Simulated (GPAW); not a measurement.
The system is Fe2Ge.

```
CELL_PARAMETERS angstrom
4.16363 0.00000 0.00000
-2.08182 3.60581 0.00000
0.00000 0.00000 2.62647
ATOMIC_POSITIONS crystal
Ge 0.00000 0.00000 0.00000
Fe 0.33333 0.66667 0.50000
Fe 0.66667 0.33333 0.50000
```

The cell comes from a database or a generator and needn't be the stable form of this composition.

| Property | Result |
| --- | --- |
| Program | GPAW 26.7.0 |
| Task | relaxation of cell and atoms |
| Functional | PBEsol |
| Potentials or basis | PAW data sets generated in the run's folder for this functional |
| Cutoff | 600 eV |
| Basis | pw |
| k mesh | 5 × 5 × 7 |
| Occupations | fermi-dirac, width 0.05 eV |
| Spin | collinear spin, ferromagnetic start |
| Starting moments | [0.0, 3.0, 3.0] μB |

At the start: pressure -6.7 GPa; volume 13.14 Å³/atom.

**Question.** Where does the relaxation end?

**Answer.** Over 5 steps the energy falls by 14.5 meV/atom and the volume is 12.41 Å³/atom (-5.6 %); space group P6/mmm (No. 191, to 0.05 Å); moment 4.44 μB per cell.

Step by step:
```tsv
step	energy change (eV)	largest force (eV/Å)	pressure (GPa)	volume (Å³)
1	0.0000	0.0000	-6.67	39.43
2	-0.0118	0.0000	-5.78	39.12
3	-0.0409	0.0000	0.14	37.26
4	-0.0413	0.0000	0.13	37.26
5	-0.0436	0.0000	0.13	37.23
```

Final structure:
```
CELL_PARAMETERS angstrom
4.06018 0.00000 0.00000
-2.03009 3.51622 0.00000
0.00000 0.00000 2.60763
ATOMIC_POSITIONS crystal
Ge 0.00000 0.00000 0.00000
Fe 0.33333 0.66667 0.50000
Fe 0.66667 0.33333 0.50000
```

Caveat: each step starts from the last one's moments, so a moment once lost doesn't come back; the real-space grid changes only in steps as the cell moves.

The PBEsol cell relaxation behind this (3 atoms in its input) took 2 min of wall time on one thread of Arm Neoverse V1. The host was shared with other jobs, which can slow a run.
